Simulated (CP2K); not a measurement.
# TiS2 (P-3m1) in CP2K: convergence with cutoff ry

Aim: find how far cutoff ry must go before the results for TiS2 settle, at PBE. This setting moves, with any that are tied to it; all else stays.

Program: CP2K 2026.2. These are calculated values, not measurements. Logs are shortened: lines on timing, memory, paths and dates and some standing lists are left out, and cuts for length are marked.

## Step 1: The structure

It takes space group P-3m1 (No. 164, trigonal). The conventional cell has a = 3.412 Å, b = 3.412 Å, c = 5.695 Å, α = 90.00°, β = 90.00°, γ = 120.00°. Ti (site symmetry -3m) has 6 S at 2.43 Å as nearest neighbours. S (site symmetry 3m) is surrounded by 3 Ti at 2.43 Å.

## Step 2: With cutoff ry 90 Ry

The input, tis2_converge.inp:

```
&GLOBAL
  PROJECT tis2_converge
  RUN_TYPE ENERGY_FORCE
  PRINT_LEVEL LOW
&END GLOBAL
&FORCE_EVAL
  METHOD QS
  STRESS_TENSOR ANALYTICAL
  &DFT
    BASIS_SET_FILE_NAME BASIS_MOLOPT_UZH
    POTENTIAL_FILE_NAME POTENTIAL_UZH
    &MGRID
      CUTOFF 90
      REL_CUTOFF 60
      NGRIDS 4
    &END MGRID
    &QS
      METHOD GPW
      EPS_DEFAULT 1.0E-9
    &END QS
    &KPOINTS
      SCHEME MONKHORST-PACK 7 7 4
      GAMMA_CENTERED T
      SYMMETRY T
      SYMMETRY_BACKEND SPGLIB
    &END KPOINTS
    &SCF
      SCF_GUESS ATOMIC
      EPS_SCF 1.0E-6
      MAX_SCF 100
      ADDED_MOS 15
      CHOLESKY OFF
      EPS_EIGVAL 1.0E-7
      &DIAGONALIZATION ON
        ALGORITHM STANDARD
      &END DIAGONALIZATION
      &MIXING ON
        METHOD BROYDEN_MIXING
        ALPHA 0.4
        BETA 1.5
        NBUFFER 8
      &END MIXING
      &SMEAR ON
        METHOD FERMI_DIRAC
        ELECTRONIC_TEMPERATURE [K] 300.557
      &END SMEAR
    &END SCF
    &XC
      &XC_FUNCTIONAL
        &GGA_X_PBE
        &END GGA_X_PBE
        &GGA_C_PBE
        &END GGA_C_PBE
      &END XC_FUNCTIONAL
    &END XC
    &PRINT
      &KPOINTS ON
      &END KPOINTS
      &MULLIKEN ON
      &END MULLIKEN
      &MO ON
        ENERGIES T
        OCCUPATION_NUMBERS T
        &EACH
          QS_SCF 0
        &END EACH
        ADD_LAST NUMERIC
      &END MO
    &END PRINT
  &END DFT
  &SUBSYS
    &CELL
      A 3.4120000000 0.0000000000 0.0000000000
      B -1.7060000000 2.9548786777 0.0000000000
      C 0.0000000000 0.0000000000 5.6950000000
      PERIODIC XYZ
    &END CELL
    &COORD
      SCALED
      Ti  0.0000000000 0.0000000000 0.0000000000
      S   0.6666666667 0.3333333333 0.7500000000
      S   0.3333333333 0.6666666667 0.2500000000
    &END COORD
    &KIND Ti
      BASIS_SET DZVP-MOLOPT-PBE-GTH-q12
      POTENTIAL GTH-PBE-q12
    &END KIND
    &KIND S
      BASIS_SET DZVP-MOLOPT-PBE-GTH-q6
      POTENTIAL GTH-PBE-q6
    &END KIND
    &PRINT
      &ATOMIC_COORDINATES ON
      &END ATOMIC_COORDINATES
      &CELL ON
      &END CELL
      &SYMMETRY ON
      &END SYMMETRY
    &END PRINT
  &END SUBSYS
  &PRINT
    &FORCES ON
    &END FORCES
    &STRESS_TENSOR ON
    &END STRESS_TENSOR
  &END PRINT
&END FORCE_EVAL
```

Potentials or basis: POTENTIAL_UZH Ti GTH-PBE-q12, S GTH-PBE-q6; DZVP-MOLOPT-PBE-GTH basis.

Launch:

```bash
OMP_NUM_THREADS=1 cp2k.psmp -i tis2_converge.inp -o tis2_converge.out
```

Run time: 38 s. Hardware: 1 thread of Intel Xeon at 2.70GHz, shared host; peak memory 0.24 GiB.

Results:

| Item | Value |
| --- | --- |
| Free energy | -2139.6865 eV |
| Pressure | -0.6 GPa |
| Largest force | 0.052 eV/Å |
| Band gap on the k mesh | none (metal or under the smearing width) |
| Mulliken charges | Ti +0.07; S -0.03 e |

## Step 3: With cutoff ry 140 Ry

tis2_converge.inp: that of step 2 with these lines changed.

```diff
@@ -12,3 +12,3 @@
     &MGRID
-      CUTOFF 90
+      CUTOFF 140
       REL_CUTOFF 60
```

Potentials or basis: POTENTIAL_UZH Ti GTH-PBE-q12, S GTH-PBE-q6; DZVP-MOLOPT-PBE-GTH basis.

Launch:

```bash
OMP_NUM_THREADS=1 cp2k.psmp -i tis2_converge.inp -o tis2_converge.out
```

It took 38 s on 1 thread of Intel Xeon at 2.70GHz, shared host; peak memory 0.25 GiB.

Results:

| Quantity | Value |
| --- | --- |
| Free energy | -2139.7943 eV |
| Pressure | 1.0 GPa |
| Largest force | 0.093 eV/Å |
| Band gap on the k mesh | none (metal or under the smearing width) |
| Mulliken charges | Ti +0.07; S -0.03 e |

## Step 4: With cutoff ry 190 Ry

tis2_converge.inp: that of step 3 with these lines changed.

```diff
@@ -12,3 +12,3 @@
     &MGRID
-      CUTOFF 140
+      CUTOFF 190
       REL_CUTOFF 60
```

Launch:

```bash
OMP_NUM_THREADS=1 cp2k.psmp -i tis2_converge.inp -o tis2_converge.out
```

Run time: 31 s. Hardware: 1 thread of Intel Xeon at 2.70GHz, shared host; peak memory 0.26 GiB.

Results:

```
Free energy            : -2139.7285 eV
Pressure               : 0.6 GPa
Largest force          : 0.091 eV/Å
Band gap on the k mesh : none (metal or under the smearing width)
Mulliken charges       : Ti +0.07; S -0.04 e
```

## Step 5: With cutoff ry 250 Ry

tis2_converge.inp: that of step 4 with these lines changed.

```diff
@@ -12,3 +12,3 @@
     &MGRID
-      CUTOFF 190
+      CUTOFF 250
       REL_CUTOFF 60
```

Launch:

```bash
OMP_NUM_THREADS=1 cp2k.psmp -i tis2_converge.inp -o tis2_converge.out
```

Wall time 42 s (1 thread of Intel Xeon at 2.70GHz, shared host); peak memory 0.28 GiB.

What came out:

| Quantity | Value |
| --- | --- |
| Free energy | -2139.7346 eV |
| Pressure | 0.5 GPa |
| Largest force | 0.092 eV/Å |
| Band gap on the k mesh | none (metal or under the smearing width) |
| Mulliken charges | Ti +0.07; S -0.03 e |

## Step 6: With cutoff ry 320 Ry

tis2_converge.inp: that of step 5 with these lines changed.

```diff
@@ -12,3 +12,3 @@
     &MGRID
-      CUTOFF 250
+      CUTOFF 320
       REL_CUTOFF 60
```

Potentials or basis: POTENTIAL_UZH Ti GTH-PBE-q12, S GTH-PBE-q6; DZVP-MOLOPT-PBE-GTH basis.

Launch:

```bash
OMP_NUM_THREADS=1 cp2k.psmp -i tis2_converge.inp -o tis2_converge.out
```

It took 57 s on 1 thread of Intel Xeon at 2.70GHz, shared host; peak memory 0.3 GiB.

Results:

* Free energy: -2139.7345 eV
* Pressure: 0.5 GPa
* Largest force: 0.092 eV/Å
* Band gap on the k mesh: none (metal or under the smearing width)
* Mulliken charges: Ti +0.07; S -0.03 e

## Step 7: With cutoff ry 380 Ry

tis2_converge.inp: that of step 6 with these lines changed.

```diff
@@ -12,3 +12,3 @@
     &MGRID
-      CUTOFF 320
+      CUTOFF 380
       REL_CUTOFF 60
```

Launch:

```bash
OMP_NUM_THREADS=1 cp2k.psmp -i tis2_converge.inp -o tis2_converge.out
```

It took 36 s on 1 thread of Intel Xeon at 2.70GHz, shared host; peak memory 0.32 GiB.

What came out:

```yaml
Free_energy: -2139.7345 eV
Pressure: 0.5 GPa
Largest_force: 0.092 eV/Å
Band_gap_on_the_k_mesh: none (metal or under the smearing width)
Mulliken_charges: Ti +0.07; S -0.03 e
```

## Step 8: With cutoff ry 450 Ry

tis2_converge.inp: that of step 7 with these lines changed.

```diff
@@ -12,3 +12,3 @@
     &MGRID
-      CUTOFF 380
+      CUTOFF 450
       REL_CUTOFF 60
```

Launch:

```bash
OMP_NUM_THREADS=1 cp2k.psmp -i tis2_converge.inp -o tis2_converge.out
```

It took 35 s on 1 thread of Intel Xeon at 2.70GHz, shared host; peak memory 0.32 GiB.

It converged, with:

```yaml
Free_energy: -2139.7345 eV
Pressure: 0.5 GPa
Largest_force: 0.092 eV/Å
Band_gap_on_the_k_mesh: none (metal or under the smearing width)
Mulliken_charges: Ti +0.07; S -0.03 e
```

## Step 9: With cutoff ry 560 Ry

tis2_converge.inp: that of step 8 with these lines changed.

```diff
@@ -12,3 +12,3 @@
     &MGRID
-      CUTOFF 450
+      CUTOFF 560
       REL_CUTOFF 60
```

Potentials or basis: POTENTIAL_UZH Ti GTH-PBE-q12, S GTH-PBE-q6; DZVP-MOLOPT-PBE-GTH basis.

Launch:

```bash
OMP_NUM_THREADS=1 cp2k.psmp -i tis2_converge.inp -o tis2_converge.out
```

Wall time 40 s (1 thread of Intel Xeon at 2.70GHz, shared host); peak memory 0.37 GiB.

Results (log left out):

```
Free energy            : -2139.7344 eV
Pressure               : 0.5 GPa
Largest force          : 0.092 eV/Å
Band gap on the k mesh : none (metal or under the smearing width)
Mulliken charges       : Ti +0.07; S -0.03 e
```

## Step 10: With cutoff ry 720 Ry

tis2_converge.inp: that of step 9 with these lines changed.

```diff
@@ -12,3 +12,3 @@
     &MGRID
-      CUTOFF 560
+      CUTOFF 720
       REL_CUTOFF 60
```

Potentials or basis: POTENTIAL_UZH Ti GTH-PBE-q12, S GTH-PBE-q6; DZVP-MOLOPT-PBE-GTH basis.

Launch:

```bash
OMP_NUM_THREADS=1 cp2k.psmp -i tis2_converge.inp -o tis2_converge.out
```

tis2_converge.out:

```text

 CP2K| version string:                                       CP2K version 2026.2
 CP2K| Input file name                                         tis2_converge.inp

 GLOBAL| Force Environment number                                              1
 GLOBAL| Basis set file name                                    BASIS_MOLOPT_UZH
 GLOBAL| Potential file name                                       POTENTIAL_UZH
 GLOBAL| MM Potential file name                                     MM_POTENTIAL
 GLOBAL| Coordinate file name                                      __STD_INPUT__
 GLOBAL| Method name                                                        CP2K
 GLOBAL| Project name                                              tis2_converge
 GLOBAL| Run type                                                   ENERGY_FORCE
 GLOBAL| FFT library                                                       FFTW3
[... 6 lines left out ...]
 GLOBAL| Total number of message passing processes                             1
 GLOBAL| Number of threads for this process                                    1
 GLOBAL| CPU model name                     Intel(R) Xeon(R) Processor @ 2.70GHz

 CELL| Volume [angstrom^3]:                                            57.417252
 CELL| Vector a [angstrom]:       3.412     0.000     0.000   |a| =     3.412000
 CELL| Vector b [angstrom]:      -1.706     2.955     0.000   |b| =     3.412000
 CELL| Vector c [angstrom]:       0.000     0.000     5.695   |c| =     5.695000
 CELL| Angle (b,c), alpha [degree]:                                    90.000000
 CELL| Angle (a,c), beta  [degree]:                                    90.000000
 CELL| Angle (a,b), gamma [degree]:                                   120.000000
 CELL| Numerically orthorhombic:                                              NO
 CELL| Periodicity                                                           XYZ

 CELL_REF| Volume [angstrom^3]:                                        57.417252
 CELL_REF| Vector a [angstrom     3.412     0.000     0.000   |a| =     3.412000
 CELL_REF| Vector b [angstrom    -1.706     2.955     0.000   |b| =     3.412000
 CELL_REF| Vector c [angstrom     0.000     0.000     5.695   |c| =     5.695000
 CELL_REF| Angle (b,c), alpha [degree]:                                90.000000
 CELL_REF| Angle (a,c), beta  [degree]:                                90.000000
 CELL_REF| Angle (a,b), gamma [degree]:                               120.000000
 CELL_REF| Numerically orthorhombic:                                          NO
 CELL_REF| Periodicity                                                       XYZ
[... 9 lines left out ...]
 TOTAL NUMBERS AND MAXIMUM NUMBERS

  Total number of            - Atomic kinds:                                   2
                             - Atoms:                                          3
                             - Shell sets:                                     3
                             - Shells:                                        18
                             - Primitive Cartesian functions:                 14
                             - Cartesian basis functions:                     59
                             - Spherical basis functions:                     52

[... 98 lines left out ...]
     2 Broy./Diag. 0.40E+00    3.9     0.10523248       -79.5741316898 -6.20E-01
     3 Broy./Diag. 0.40E+00    3.7     0.04580956       -78.6828144563  8.91E-01
     4 Broy./Diag. 0.40E+00    4.1     0.05948452       -78.5165696615  1.66E-01
     5 Broy./Diag. 0.40E+00    3.9     0.07036562       -78.8941296339 -3.78E-01
     6 Broy./Diag. 0.40E+00    3.2     0.02787945       -78.3768138529  5.17E-01
     7 Broy./Diag. 0.40E+00    2.1     0.00471920       -78.6010797025 -2.24E-01
     8 Broy./Diag. 0.40E+00    2.1     0.00566756       -78.6085785517 -7.50E-03
     9 Broy./Diag. 0.40E+00    2.1     0.00224769       -78.6508112628 -4.22E-02
    10 Broy./Diag. 0.40E+00    2.1     0.00056036       -78.6341597809  1.67E-02
    11 Broy./Diag. 0.40E+00    2.0     0.00025532       -78.6370631842 -2.90E-03
    12 Broy./Diag. 0.40E+00    2.0     0.00003183       -78.6342418186  2.82E-03
    13 Broy./Diag. 0.40E+00    2.1     0.00002964       -78.6339026005  3.39E-04
    14 Broy./Diag. 0.40E+00    2.2     0.00000720       -78.6337310098  1.72E-04
    15 Broy./Diag. 0.40E+00    2.1     0.00000285       -78.6337773028 -4.63E-05
    16 Broy./Diag. 0.40E+00    2.0     0.00000117       -78.6337945012 -1.72E-05
    17 Broy./Diag. 0.40E+00    2.0     0.00000021       -78.6337989957 -4.49E-06

  *** SCF run converged in    17 steps ***

  Electronic density on regular grids:        -23.9999999890        0.0000000110
  Core density on regular grids:               23.9999999828       -0.0000000172
  Total charge density on r-space grids:       -0.0000000062
  Total charge density g-space grids:          -0.0000000062

  Overlap energy of the core charge distribution:               0.00000000000005
  Self energy of the core charge distribution:               -154.97196873912523
  Core Hamiltonian energy:                                     37.68011951757241
  Hartree energy:                                              50.48292835685312
  Exchange-correlation energy:                                -11.82479197536389
  Electronic entropic energy:                                  -0.00008615560187
  Fermi energy:                                                 0.22604298053801

  Total energy:                                               -78.63379899565541
  Total energy (extrapolated to T->0):                        -78.63375591785447

 MO| EIGENVALUES AND OCCUPATION NUMBERS FOR K POINT 1
 MO|
 MO|  Index      Eigenvalue [a.u.]        Eigenvalue [eV]             Occupation
 MO|      1              -1.893447             -51.523321               2.000000
 MO|      2              -1.023112             -27.840282               2.000000
 MO|      3              -1.020323             -27.764409               2.000000
 MO|      4              -1.019388             -27.738966               2.000000
 MO|      5              -0.217585              -5.920790               2.000000
 MO|      6              -0.210634              -5.731648               2.000000
[... 461 lines left out ...]
 MO|     26               0.825171              22.454039               0.000000
 MO|     27               0.829688              22.576961               0.000000
 MO| Sum:                                                              24.000000
 MO| E(Fermi):            0.226043 a.u.          6.150942 eV
 MO| Band gap:            0.081880 a.u.          2.228071 eV

 [... the levels of further k-points ...]

 !-----------------------------------------------------------------------------!
                     Mulliken Population Analysis

 #  Atom  Element  Kind  Atomic population                           Net charge
       1     Ti       1         11.930156                              0.069844
       2     S        2          6.034922                             -0.034922
       3     S        2          6.034922                             -0.034922
 # Total charge                             24.000000                 -0.000000

 !-----------------------------------------------------------------------------!

 ENERGY| Total FORCE_EVAL ( QS ) energy [hartree]            -78.633796886388666

 FORCES| Atomic forces [hartree/bohr]
 FORCES|   Atom     x               y               z               |f|
 FORCES|      1 -2.68396469E-09  1.13920366E-08  1.88999797E-08   2.22304160E-08
 FORCES|      2  4.60059004E-10 -7.65073000E-09  1.79183939E-03   1.79183939E-03
 FORCES|      3  2.20792424E-09 -3.72522339E-09 -1.79185834E-03   1.79185834E-03
 FORCES| Sum    -1.59814517E-11  1.60831743E-11 -4.95108605E-11
 FORCES| Total atomic force                                       5.44554919E-11

 STRESS| Analytical stress tensor [bar]
 STRESS|                        x                   y                   z
 STRESS|      x        2.04009548286E+03   4.10011522132E-03  -7.44032248443E-04
 STRESS|      y        4.10011522132E-03   2.04021726974E+03   8.94732856163E-03
 STRESS|      z       -7.44032248443E-04   8.94732856163E-03   1.21019038274E+04
 STRESS| 1/3 Trace                                             5.39407219332E+03
 STRESS| Determinant                                           5.03710044184E+10

 STRESS| Eigenvectors and eigenvalues of the analytical stress tensor [bar]
 STRESS|                        1                   2                   3
 STRESS| Eigenvalues   2.04009534498E+03   2.04021740761E+03   1.21019038274E+04
 STRESS|      x           0.999435049767      0.033609244233     -0.000000073946
 STRESS|      y          -0.033609244233      0.999435049766      0.000000889247
 STRESS|      z           0.000000103791     -0.000000886260      1.000000000000
```

It took 51 s on 1 thread of Intel Xeon at 2.70GHz, shared host; peak memory 0.44 GiB.

What came out:

| Property | Result |
| --- | --- |
| Free energy | -2139.7344 eV |
| Pressure | 0.5 GPa |
| Largest force | 0.092 eV/Å |
| Band gap on the k mesh | none (metal or under the smearing width) |
| Mulliken charges | Ti +0.07; S -0.03 e |

## Step 11: Result

| cutoff ry | energy less the tightest run, at zero smearing (meV/atom) | pressure (GPa) | largest force (eV/Å) | SCF cycles | CPU time (s) | peak memory (GiB) |
| --- | --- | --- | --- | --- | --- | --- |
| 90 Ry | 16.11 | -0.57 | 0.052 | 17 | 37 | 0.24 |
| 140 Ry | -19.91 | 1.01 | 0.093 | 17 | 37 | 0.25 |
| 190 Ry | 1.97 | 0.59 | 0.091 | 17 | 31 | 0.26 |
| 250 Ry | -0.06 | 0.53 | 0.092 | 17 | 41 | 0.28 |
| 320 Ry | -0.02 | 0.54 | 0.092 | 17 | 57 | 0.3 |
| 380 Ry | -0.03 | 0.54 | 0.092 | 17 | 36 | 0.32 |
| 450 Ry | -0.01 | 0.54 | 0.092 | 17 | 35 | 0.32 |
| 560 Ry | 0.01 | 0.54 | 0.092 | 17 | 40 | 0.37 |
| 720 Ry | 0.00 | 0.54 | 0.092 | 17 | 51 | 0.44 |

Against the tightest run, the energy stays within 1 meV/atom from 250 Ry on; the pressure stays within 0.1 GPa from 190 Ry on; the largest force stays within 0.005 eV/Å from 140 Ry on. The tightest run that finished is the yardstick and may itself not be fully converged.

Caveats: the basis of atomic orbitals isn't converged, which shifts pressures, moduli and gaps.
